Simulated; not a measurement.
Relaxation of NaGa4

Method: DFT PBEsol, scalar-relativistic, plane waves, PAW. Settings: 420 eV cutoff, 12×12×12 k-mesh, Gaussian smearing of 0.10 eV, no spin polarisation.

What was changed: relaxed at 2 GPa.

Command:

```bash
dft run input.yaml --threads 1 --pin off --max-ram 2560MiB --backend cpu --events-out ev --progress --plain --runs-dir out
```

Input:

```yaml
crystal:
  lattice:
    - [-2.078928069, 2.078928069, 5.541641089]
    - [2.078928069, -2.078928069, 5.541641089]
    - [2.078928069, 2.078928069, -5.541641089]
  atoms:
    - { symbol: Na, position: [0.0, 0.0, 0.0] }
    - { symbol: Ga, position: [0.3894721033, 0.3894721033, 0.0] }
    - { symbol: Ga, position: [0.6105278967, 0.6105278967, 0.0] }
    - { symbol: Ga, position: [0.75, 0.25, 0.5] }
    - { symbol: Ga, position: [0.25, 0.75, 0.5] }
basis:
  ecutwfc: 420
kpoints:
  mp_grid: { grid: [12, 12, 12] }
hamiltonian:
  xc: pbesol
scf:
  occupations: { method: gaussian, width: 0.1 }
output:
  forces: true
  stress: true
  eigenvalues: true
relax:
  adjacent_minimum: "off"
  f_tol: 0.008
  max_steps: 50
  cell: { stress_tol: 0.08, p_target: 2.0 }
```

F is the free energy. Steps run on the plane waves of an earlier cell, but the last one, and at times one on the way, on a freshly chosen basis, so a repeated geometry can differ a little in energy. The relaxation lowers the enthalpy F + PV at the target pressure, so F itself can rise.

Steps:

| step | F − F(1) (eV) | largest force component (eV/Å) | V (Å³/atom) | P (GPa) |
| --- | --- | --- | --- | --- |
| 1 | 0.0000 | 0.037 | 19.161 | 1.04 |
| 2 | 0.0112 | 0.002 | 18.887 | 1.75 |
| 3 | 0.0159 | 0.007 | 18.805 | 2.02 |
| 4 | 0.0163 | 0.007 | 18.805 | 2.02 |

Relaxed structure:

```cif
data_structure
_symmetry_space_group_name_H-M 'P 1'
_symmetry_Int_Tables_number 1
_cell_length_a 6.2539
_cell_length_b 6.2539
_cell_length_c 6.2539
_cell_angle_alpha 141.513
_cell_angle_beta 141.513
_cell_angle_gamma 55.563
_cell_volume 94.03
loop_
_atom_site_label
_atom_site_type_symbol
_atom_site_fract_x
_atom_site_fract_y
_atom_site_fract_z
_atom_site_occupancy
Na1 Na 0.00000 0.00000 0.00000 1
Ga1 Ga 0.38999 0.38999 0.00000 1
Ga2 Ga 0.61001 0.61001 0.00000 1
Ga3 Ga 0.75000 0.25000 0.50000 1
Ga4 Ga 0.25000 0.75000 0.50000 1
```

It takes space group I4/mmm (No. 139, tetragonal). The conventional cell has a = 4.122 Å, b = 4.122 Å, c = 11.066 Å, α = 90.00°, β = 90.00°, γ = 90.00°. Around Na (site symmetry 4/mmm) lie 16 Ga at 3.16 to 3.45 Å. Ga (site symmetry 4mm) has 5 Ga at 2.43 to 2.58 Å as nearest neighbours. Around Ga (site symmetry -4m2) lie 8 Ga at 2.58 to 2.91 Å.

The run converged. It took 2.2 min on 1 thread of Arm Neoverse V1 (shared host), peak memory 0.65 GiB.